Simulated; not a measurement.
**DFT+U series on CrPdO₂ (R-3m)**

```xyz
4
Lattice="1.4721 0.8499 6.0194 -1.4721 0.8499 6.0194 0.0000 -1.6998 6.0194" Properties=species:S:1:pos:R:3 pbc="T T T"
Cr    0.0000    0.0000    9.0291
Pd    0.0000    0.0000    0.0000
O     0.0000    0.0000   16.0478
O     0.0000    0.0000    2.0103
```

The source of the geometry is a structure from the Materials Project; atoms and cell stay fixed.

The runs share PBE, 10×10×10 k mesh, Fermi–Dirac smearing of 0.05 eV. PAW means the program on its default frozen-core files; LAPW is all-electron LAPW. Site moments are integrated in spheres about the atoms, whose radii differ between the methods. Start moments of the first PAW run (μB): Cr1 3.

U is Dudarev's effective value on Löwdin-orthogonalised free-atom orbitals with fully localised double counting, unless a row says otherwise (a row with U and J takes Liechtenstein's form); the search for lower states is left at its default. Gaps are Kohn–Sham gaps on the k mesh over both spins.

Without U, PAW counts the shell on its file's own orbitals, so that entry can be offset from the others.

```
                      run  largest site moment PAW (μB)  largest site moment LAPW (μB)  gap PAW (eV)  gap LAPW (eV)  Cr d electrons PAW  electrons LAPW  P PAW (GPa)  P LAPW (GPa)
                     no U                          2.31                           2.57         metal          metal                4.46            4.45          3.7           3.7
         U = 3 eV on Cr d                          2.43                              –         metal              –                4.37               –          6.5             –
         U = 6 eV on Cr d                          2.50                           2.78         metal          metal                4.29            4.29          9.1           9.1
U = 8 eV on Cr d and Pd d                          2.53                              –         metal              –                4.22               –         12.8             –
```

Question: Give the eigenvalues of the occupation matrix of Cr1 d for «U = 3 eV on Cr d» by PAW.

Answer: Majority spin: 0.35, 0.35, 0.98, 0.98, 0.98. Minority spin: 0.08, 0.09, 0.09, 0.24, 0.24.

The magnetic state is the one that this cell and start allow. It needn't be the compound's measured order, which may need a larger cell or be absent.

Cost: 6 timed runs behind this (inputs of 4 atoms) needed 13 s to 8.9 min of wall time each (median 26 s), on 2 threads of Arm Neoverse V2. Launch command: `dft run input.yaml --threads 2 --pin off --max-ram 6144MiB --backend cpu --events-out ev --progress --plain --runs-dir out`. The hosts were shared, so the times are rough. The program was a development build.
